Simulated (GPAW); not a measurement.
# CdI2 (P-3m1) in GPAW: settings compared

Aim: see how the results for CdI2 move with the level of theory and the settings. Levels: PBE, LDA. Tasks: single point.

Program: GPAW 26.7.0. These are calculated values, not measurements. Logs are shortened: lines on timing, memory, paths and dates and some standing lists are left out, and cuts for length are marked. The log counts tension as positive stress, the text compression.

## Step 1: The crystal as given

Symmetry: P-3m1, No. 164, trigonal system. The conventional cell has a = 4.244 Å, b = 4.244 Å, c = 6.859 Å, α = 90.00°, β = 90.00°, γ = 120.00°. Around I (site symmetry 3m) lie 3 Cd at 2.99 Å. Cd (site symmetry -3m) is surrounded by 6 I at 2.99 Å.

## Step 2: Single point, PBE

The input, run.py:

```python
from ase import Atoms
from ase.dft.bandgap import bandgap
from ase.io import write
from ase.units import GPa
from gpaw import GPAW, PW

atoms = Atoms(['I', 'I', 'Cd'],
              cell=[[4.244, 0.0, 0.0],
                    [-2.122, 3.6754118137, 0.0],
                    [0.0, 0.0, 6.859]],
              scaled_positions=[[0.6666666667, 0.3333333333, 0.7508],
                                [0.3333333333, 0.6666666667, 0.2492],
                                [0.0, 0.0, 0.0]],
              pbc=True)

calc = GPAW(mode=PW(450),
            xc='PBE',
            kpts={'size': (6, 6, 3), 'gamma': True},
            occupations={'name': 'fermi-dirac', 'width': 0.05},
            nbands=24,
            maxiter=120,
            txt='gpaw.txt')
atoms.calc = calc
energy = atoms.get_potential_energy()
forces = atoms.get_forces()
stress = atoms.get_stress()
calc.write('gs.gpw')
write('result.traj', atoms)
print(f'Energy: {energy:.6f} eV')
print('Forces (eV/A):')
print(forces.round(4))
print('Stress (GPa):', (stress / GPa).round(3))
print('Fermi level:', round(calc.get_fermi_level(), 4), 'eV')
print(f'Gap: {bandgap(calc)[0]:.4f} eV, direct: {bandgap(calc, direct=True)[0]:.4f} eV')
```

Potentials or basis: GPAW PAW data sets (gpaw-data 1.2.1), pw.

Command:

```bash
$ OMP_NUM_THREADS=1 python run.py
```

gpaw.txt:

```text
__  _  _
 | _ |_)|_||  |
 |__||  | ||/\| - 26.7.0

Input parameters:
  mode=PW(ecut=450.00000000000006),
  kpts=MonkhorstPack(size=(6, 6, 3), gamma=True),
  maxiter=120,
  nbands=24,
  occupations=Occupations(name='fermi-dirac', width=0.05),
  xc=XC(name='PBE')

Diagonalizing LCAO Hamiltonian
Converting LCAO to pw mode

             I

         I

       Cd

Atoms  # Å, Bohr magnetons
|   | symbol |         x |        y |        z |    initial magnetic moments |
|---|--------|-----------|----------|----------|-----------------------------|
| 0 |      I |  2.122000 | 1.225137 | 5.149737 | ( 0.0000,  0.0000,  0.0000) |
| 1 |      I | -0.000000 | 2.450275 | 1.709263 | ( 0.0000,  0.0000,  0.0000) |
| 2 |     Cd |  0.000000 | 0.000000 | 0.000000 | ( 0.0000,  0.0000,  0.0000) |

Unit cell  # Å
| periodic |         x |        y |        z |  lengths |     angles |
|----------|-----------|----------|----------|----------|------------|
|      yes |  4.244000 | 0.000000 | 0.000000 | 4.244000 |  90.000000 |
|      yes | -2.122000 | 3.675412 | 0.000000 | 4.244000 |  90.000000 |
|      yes |  0.000000 | 0.000000 | 6.859000 | 6.859000 | 120.000000 |

Number of symmetries: 12
Symmetry operations  # r_c * U_cc + t_c -> r_c
|    | kind |            matrix            |
|----|------|------------------------------|
|  0 |  σ   |  1, 1, 0,  0,-1, 0,  0, 0, 1 |
|  1 |  S6  |  1, 1, 0, -1, 0, 0,  0, 0,-1 |
|  2 |  E   |  1, 0, 0,  0, 1, 0,  0, 0, 1 |
|  3 |  C2  |  1, 0, 0, -1,-1, 0,  0, 0,-1 |
|  4 |  C2  |  0, 1, 0,  1, 0, 0,  0, 0,-1 |
|  5 |  C3  |  0, 1, 0, -1,-1, 0,  0, 0, 1 |
|  6 |  S6  |  0,-1, 0,  1, 1, 0,  0, 0,-1 |
|  7 |  σ   |  0,-1, 0, -1, 0, 0,  0, 0, 1 |
|  8 |  σ   | -1, 0, 0,  1, 1, 0,  0, 0, 1 |
|  9 |  i   | -1, 0, 0,  0,-1, 0,  0, 0,-1 |
| 10 |  C3  | -1,-1, 0,  1, 0, 0,  0, 0, 1 |
| 11 |  C2  | -1,-1, 0,  0, 1, 0,  0, 0,-1 |

BZ-sampling:
  Number of BZ points: 108
  Number of IBZ points: 17

  Monkhorst-Pack size: [6, 6, 3]
  Monkhorst-Pack shift: [0.08333333333333333, 0.08333333333333333, 0.0]

K-points  # in reciprocal-cell coordinates
|     |                                coordinates |     weight |
|-----|--------------------------------------------|------------|
|   0 | (  0.00000000,   0.00000000,   0.00000000) | 0.00925926 |
|   1 | (  0.00000000,   0.00000000,   0.33333333) | 0.01851852 |
|   2 | (  0.16666667,   0.00000000,  -0.33333333) | 0.05555556 |
|   3 | (  0.16666667,   0.00000000,   0.00000000) | 0.05555556 |
|   4 | (  0.16666667,   0.00000000,   0.33333333) | 0.05555556 |
|   5 | (  0.33333333,  -0.16666667,   0.00000000) | 0.05555556 |
|   6 | (  0.33333333,  -0.16666667,   0.33333333) | 0.11111111 |
|   7 | (  0.33333333,   0.00000000,  -0.33333333) | 0.05555556 |
|   8 | (  0.33333333,   0.00000000,   0.00000000) | 0.05555556 |
|   9 | (  0.33333333,   0.00000000,   0.33333333) | 0.05555556 |
| ... |                                            |            |
|  16 | (  0.50000000,   0.50000000,   0.33333333) | 0.05555556 |

Plane wave coefficients: 2340
Cutoff: 450.00000000000006 eV

Spin-components: 1 (collinear spins)
Bands:           24
Projectors:      16
Spin-degeneracy: 2
Datatype:        complex128

Parallelization:
  kpt:    1
  domain: 1
  band:   1

Density:
  Valence electrons: 26.0
  Components: 1
  Grid points: [21 21 35]
  Charge: 0.0  # |e|

Potential:
  Grid points: [21 21 35]

species:
  I:
    name:    Iodine
    Z:       53.0
    valence: 7
    core:    46
    charge:  0.0  # [|e|]
    compensation charges:
      type: gauss
      rc: 0.37  # [Å]
      lmax: 2
    cutoffs:
      filter: 2.06  # [Å]
      core: 2.90  # [Å]
    projectors
    | kind |    occ | energy [eV] | rcut [Å] |
    |------|--------|-------------|----------|
    |   5s |  2.000 |     -17.382 |    1.164 |
    |   5p |  5.000 |      -7.088 |    1.164 |
    |    s |        |       9.829 |    1.164 |
    |    p |        |      20.123 |    1.164 |
    |    d |        |       0.000 |    1.164 |

    Using partial waves for I as LCAO basis

  Cd:
    name:    Cadmium
    Z:       48.0
    valence: 12
    core:    36
    charge:  0.0  # [|e|]
    compensation charges:
      type: gauss
      rc: 0.38  # [Å]
      lmax: 2
    cutoffs:
      filter: 2.12  # [Å]
      core: 2.62  # [Å]
    projectors
    | kind |    occ | energy [eV] | rcut [Å] |
    |------|--------|-------------|----------|
    |   5s |  2.000 |      -5.655 |    1.191 |
    |   5p |  0.000 |      -1.186 |    1.228 |
    |   4d | 10.000 |     -11.739 |    1.164 |
    |    s |        |      21.556 |    1.191 |
    |    p |        |      26.026 |    1.228 |
    |    d |        |      15.473 |    1.164 |

    Using partial waves for Cd as LCAO basis

Reference energy: -539254.709669  # eV

eigensolver:
  PPCG
  Converge bands: occupied
  niter=2

density mixing:
  MSR1-Mixer
  Pratt-step length: 0.05
  Maximum mixing coefficient: 0.75
  Old densities: 10
  SVD Regularization: 0.005
  Good broyden scale: 1.0
  Trust region scale: 1.0
  Backstep threshold: 4.0
  History deletion threshold: 6.0
  Fourier metric: weight=20.0, sigma=0.015

occupation numbers:
  Fermi-Dirac:
    width: 0.0500  # eV

poisson solver:
  ecut: 3600.0000000000005  # eV

xc functional:
  name: PBE with 2 nearest neighbor stencil

convergence criteria:
- Maximum [total energy] change in last 3 cyles: 0.0005 eV / valence electron
- Maximum integral of absolute [dens]ity change: 0.0001 electrons / valence electron
- Maximum integral of absolute [eigenst]ate change: 4e-08 eV^2 / valence electron
maximum number of iterations: 120

SCF iterations
|iter     | |      energy | eigst |  dens |
|---------|-|-------------|-------|-------|
|iter:   1| |   -5.938969 | -0.89 |       |
|iter:   2| |   -5.858755 | -2.82 | -1.32 |
|iter:   3| |   -5.614359 | -1.78 | -1.36 |
|iter:   4| |   -5.612062 | -3.59 | -1.88 |
|iter:   5| |   -5.612024c| -4.13 | -2.44 |
|iter:   6| |   -5.612050c| -5.95 | -3.07 |
|iter:   7| |   -5.612052c| -6.89 | -3.65 |
|iter:   8| |   -5.612052c| -7.84c| -4.07c|

Converged in 8 steps
Energy contributions relative to reference atoms: (reference = -539254.709669)

Energy contributions:
  Kinetic:          24.869528
  Coulomb:         -22.131975
  Zero:              0.058691
  External:          0.000000
  Xc:               -8.408296
  Entropy:          -0.000000
  Spinorbit:         0.000000
  ----------------------------
  Free energy:      -5.612052
  Extrapolated:     -5.612052

dipole moment: (-6.938894, -12.018517, -22.428782)  # |e|*Ang

Fermi level: 4.247
Eigenvalues  # (at kpt = [0.000, 0.000, 0.000])
| band index |      eig [eV] | occ [0-2] |
|------------|---------------|-----------|
|          0 |        -9.208 |     2.000 |
|        ... |               |           |
|          5 |        -4.432 |     2.000 |
|          6 |        -4.432 |     2.000 |
|          7 |        -0.840 |     2.000 |
|          8 |         2.578 |     2.000 |
|          9 |         2.578 |     2.000 |
|         10 |         2.746 |     2.000 |
[... 8 lines left out ...]
|         19 |        12.150 |     0.000 |
|         20 |        12.150 |     0.000 |
|        ... |               |           |
|         23 |        13.215 |     0.000 |

Gap: 2.432 eV
Transition (v -> c):
  (s=0, k=3, n=12, [0.17, 0.00, 0.00]) -> (s=0, k=16, n=13, [0.50, 0.50, 0.33])
Direct/indirect transitions are different
Direct gap: 2.637 eV
Transition at: (s=0, k=0, n=12, [0.00, 0.00, 0.00])

Forces  # eV/Ang
|        x |       y |        z |
|----------|---------|----------|
| -0.00000 | 0.00000 | -0.11532 |  # I    0
|  0.00000 | 0.00000 |  0.11532 |  # I    1
| -0.00000 | 0.00000 |  0.00000 |  # Cd   2

Stress tensor  # eV/Ang^3
|         x |         y |         z |
|-----------|-----------|-----------|
| -0.009188 |  0.000000 |  0.000000 |
|  0.000000 | -0.009188 | -0.000000 |
|  0.000000 | -0.000000 | -0.009323 |

# Writing to gs.gpw (mode='')
```

Wall time 19 s (1 thread of Intel Xeon Platinum 8259CL at 2.50GHz (Skylake/Cascade Lake), shared host); peak memory 0.17 GiB.

What came out:

```
Free energy            : -5.6121 eV
Pressure               : 1.5 GPa
Largest force          : 0.115 eV/Å
Band gap on the k mesh : 2.43 eV, indirect (least direct gap 2.64 eV)
```

Forces on the atoms (eV/Å):
```
I    0.000  0.000 -0.115
I    0.000  0.000  0.115
Cd   0.000  0.000  0.000
```

Caveat: the cutoff is short for stress and forces, so pressures can be off by a GPa or more; spin-orbit coupling is left out, which moves the levels of the heavy elements; an odd mesh through Γ misses points on the zone boundary, where band edges often lie; this functional lacks dispersion, which binds the layers, so the pressure and a relaxed spacing across them are unreliable.

## Step 3: Single point, LDA

Changes to run.py since step 2:

```diff
@@ -16,3 +16,3 @@
 calc = GPAW(mode=PW(450),
-            xc='PBE',
+            xc='LDA',
             kpts={'size': (6, 6, 3), 'gamma': True},
```

Potentials or basis: the program's PAW data sets (release 1.2.1) made for this functional, pw.

Command:

```bash
$ OMP_NUM_THREADS=1 python run.py
```

gpaw.txt:

```text
__  _  _
 | _ |_)|_||  |
 |__||  | ||/\| - 26.7.0

Input parameters:
  mode=PW(ecut=450.00000000000006),
  kpts=MonkhorstPack(size=(6, 6, 3), gamma=True),
  maxiter=120,
  nbands=24,
  occupations=Occupations(name='fermi-dirac', width=0.05),
  xc=XC(name='LDA')

Diagonalizing LCAO Hamiltonian
Converting LCAO to pw mode

             I

         I

       Cd

Atoms  # Å, Bohr magnetons
|   | symbol |         x |        y |        z |    initial magnetic moments |
|---|--------|-----------|----------|----------|-----------------------------|
| 0 |      I |  2.122000 | 1.225137 | 5.149737 | ( 0.0000,  0.0000,  0.0000) |
| 1 |      I | -0.000000 | 2.450275 | 1.709263 | ( 0.0000,  0.0000,  0.0000) |
| 2 |     Cd |  0.000000 | 0.000000 | 0.000000 | ( 0.0000,  0.0000,  0.0000) |

Unit cell  # Å
| periodic |         x |        y |        z |  lengths |     angles |
|----------|-----------|----------|----------|----------|------------|
|      yes |  4.244000 | 0.000000 | 0.000000 | 4.244000 |  90.000000 |
|      yes | -2.122000 | 3.675412 | 0.000000 | 4.244000 |  90.000000 |
|      yes |  0.000000 | 0.000000 | 6.859000 | 6.859000 | 120.000000 |

Number of symmetries: 12
Symmetry operations  # r_c * U_cc + t_c -> r_c
|    | kind |            matrix            |
|----|------|------------------------------|
|  0 |  σ   |  1, 1, 0,  0,-1, 0,  0, 0, 1 |
|  1 |  S6  |  1, 1, 0, -1, 0, 0,  0, 0,-1 |
|  2 |  E   |  1, 0, 0,  0, 1, 0,  0, 0, 1 |
|  3 |  C2  |  1, 0, 0, -1,-1, 0,  0, 0,-1 |
|  4 |  C2  |  0, 1, 0,  1, 0, 0,  0, 0,-1 |
|  5 |  C3  |  0, 1, 0, -1,-1, 0,  0, 0, 1 |
|  6 |  S6  |  0,-1, 0,  1, 1, 0,  0, 0,-1 |
[... 138 lines left out ...]
|iter     | |      energy | eigst |  dens |
|---------|-|-------------|-------|-------|
|iter:   1| |   -7.593824 | -0.87 |       |
|iter:   2| |   -7.518378 | -2.82 | -1.36 |
|iter:   3| |   -7.280523 | -1.82 | -1.40 |
|iter:   4| |   -7.274499 | -3.82 | -1.89 |
|iter:   5| |   -7.273763c| -4.09 | -2.47 |
|iter:   6| |   -7.273758c| -5.82 | -3.09 |
|iter:   7| |   -7.273758c| -7.01 | -3.70 |
|iter:   8| |   -7.273758c| -8.13c| -4.11c|

Converged in 8 steps
Energy contributions relative to reference atoms: (reference = -538802.937109)

Energy contributions:
  Kinetic:          16.448725
  Coulomb:         -14.672165
  Zero:              0.059186
  External:          0.000000
  Xc:               -9.109503
  Entropy:          -0.000000
  Spinorbit:         0.000000
  ----------------------------
  Free energy:      -7.273758
  Extrapolated:     -7.273758

dipole moment: (-6.995706, -12.116919, -22.612418)  # |e|*Ang

Fermi level: 3.797
Eigenvalues  # (at kpt = [0.000, 0.000, 0.000])
| band index |      eig [eV] | occ [0-2] |
|------------|---------------|-----------|
|          0 |        -9.594 |     2.000 |
|        ... |               |           |
|          5 |        -4.702 |     2.000 |
|          6 |        -4.702 |     2.000 |
|          7 |        -1.208 |     2.000 |
|          8 |         2.289 |     2.000 |
|          9 |         2.289 |     2.000 |
|         10 |         2.465 |     2.000 |
[... 8 lines left out ...]
|         19 |        11.839 |     0.000 |
|         20 |        11.839 |     0.000 |
|        ... |               |           |
|         23 |        12.816 |     0.000 |

Gap: 2.246 eV
Transition (v -> c):
  (s=0, k=3, n=12, [0.17, 0.00, 0.00]) -> (s=0, k=16, n=13, [0.50, 0.50, 0.33])
Direct/indirect transitions are different
Direct gap: 2.365 eV
Transition at: (s=0, k=0, n=12, [0.00, 0.00, 0.00])

Forces  # eV/Ang
|        x |       y |        z |
|----------|---------|----------|
| -0.00000 | 0.00000 |  0.22810 |  # I    0
| -0.00000 | 0.00000 | -0.22810 |  # I    1
|  0.00000 | 0.00000 |  0.00000 |  # Cd   2

Stress tensor  # eV/Ang^3
|        x |         y |         z |
|----------|-----------|-----------|
| 0.014158 | -0.000000 |  0.000000 |
| 0.000000 |  0.014158 | -0.000000 |
| 0.000000 | -0.000000 |  0.013383 |

# Writing to gs.gpw (mode='')
```

stdout:

```text
Energy: -7.273758 eV
Forces (eV/A):
[[-0.      0.      0.2281]
 [-0.      0.     -0.2281]
 [ 0.      0.      0.    ]]
Stress (GPa): [ 2.268  2.268  2.144 -0.     0.    -0.   ]
Fermi level: 3.7972 eV
Gap: 2.2457 eV, direct: 2.3648 eV
```

Wall time 16 s (1 thread of Intel Xeon 6975P-C (Granite Rapids), shared host); peak memory 0.17 GiB.

What came out:

```yaml
Free_energy: -7.2738 eV
Pressure: -2.2 GPa
Largest_force: 0.228 eV/Å
Band_gap_on_the_k_mesh: 2.25 eV, indirect (least direct gap 2.36 eV)
```

Forces on the atoms (eV/Å):
```
I    0.000  0.000  0.228
I    0.000  0.000 -0.228
Cd   0.000  0.000  0.000
```

Stress tensor (GPa, compression positive):
```
-2.27  0.00  0.00
 0.00 -2.27  0.00
 0.00  0.00 -2.14
```

Levels at points of the mesh, in eV from the valence-band top:
```csv
k point,band 10,band 11,band 12,band 13,band 14,band 15,band 16,band 17
"(0.00, 0.00, 0.00)",-0.30,-0.12,-0.12,-0.12,2.25,4.29,6.25,6.25
"(0.50, 0.50, 0.00)",-2.00,-1.53,-0.70,-0.09,2.55,4.84,5.83,6.43
```

Caveat: the cutoff is short for stress and forces, so pressures can be off by a GPa or more; spin-orbit coupling is left out, which moves the levels of the heavy elements; an odd mesh through Γ misses points on the zone boundary, where band edges often lie.
